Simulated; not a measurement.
**Field gradients of ThGeO4 from run to run**

Cell of run 1: a measured structure from the Crystallography Open Database (COD), atoms as given.

Space group I4_1/amd:1 (No. 141); a = 7.2300, c = 6.5390 Å.

| site | Wyckoff | site symmetry | x | y | z |
| --- | --- | --- | --- | --- | --- |
| Th | 4a | -4m2 | 0.0000 | 0.0000 | 0.0000 |
| Ge | 4b | -4m2 | 0.0000 | 0.0000 | 0.5000 |
| O | 16h | .m. | 0.0000 | 0.1803 | 0.3214 |

One atom of each set is listed; the run and its k-mesh use a cell of 12 atoms with edges of 6.07, 6.07, 6.07 Å.

Relaxed positions (PBE, cell held):

Th (0.0000, 0.0000, 0.0000)
Ge (0.0000, 0.0000, 0.5000)
O (0.0000, 0.1835, 0.3217)

All runs are DFT with the program (plane waves and PAW, scalar-relativistic unless spin–orbit coupling is named, Γ-centred meshes, Fermi–Dirac smearing where given) in this cell.

Run 1: PBE, atoms as given; 420 eV, 5×5×5 k-points, smearing 0.02 eV.
Run 2: PBE, atoms relaxed; 420 eV, 5×5×5 k-points, smearing 0.02 eV.
Run 3: r2SCAN, at the relaxed atoms; 500 eV, 5×5×5 k-points, smearing 0.02 eV.

(1) What does each run give, and what moves the gradients most?

## Answers

(1) 

```json
{"run": "1", "Th V_zz (η)": "-4.61 (0.00)", "Ge V_zz (η)": "-6.03 (0.00)", "O V_zz (η)": "8.52 (0.08)"}
{"run": "2", "Th V_zz (η)": "2.93 (0.00)", "Ge V_zz (η)": "-5.41 (0.00)", "O V_zz (η)": "8.84 (0.11)"}
{"run": "3", "Th V_zz (η)": "3.79 (0.00)", "Ge V_zz (η)": "-5.62 (0.00)", "O V_zz (η)": "8.81 (0.07)"}
```

V_zz in 10²¹ V/m². Against run 1, the gradient tensors on these sites move by at most 7.54 in run 2 (Th), 8.41 in run 3 (Th). Taken one at a time, the positions of the atoms (as given or relaxed) move the tensors on these sites by up to 7.54 (largest principal value of the change, on Th), the functional (r2SCAN with its higher cutoff) by 0.87 (Th).

Leaving out spin–orbit coupling shifts gradients on Th by tens of per cent. In runs 1, 3 the atoms aren't at the calculated equilibrium (largest force 0.68, 0.54 eV/Å). The cell isn't the equilibrium one in runs 1, 2 (calculated pressure 6, 5 GPa), and the entry's cell may itself be off.

Run times: 3 timed runs behind this (inputs of 12 atoms) took 18 to 40 s of wall time each, on one thread of Intel Xeon Platinum 8259CL (Skylake/Cascade Lake). Launch command: `dft run input.yaml --threads 1 --pin off --max-ram 3072MiB --backend cpu --events-out ev --progress --plain --runs-dir out`. The hosts were shared, and the program was a development build.
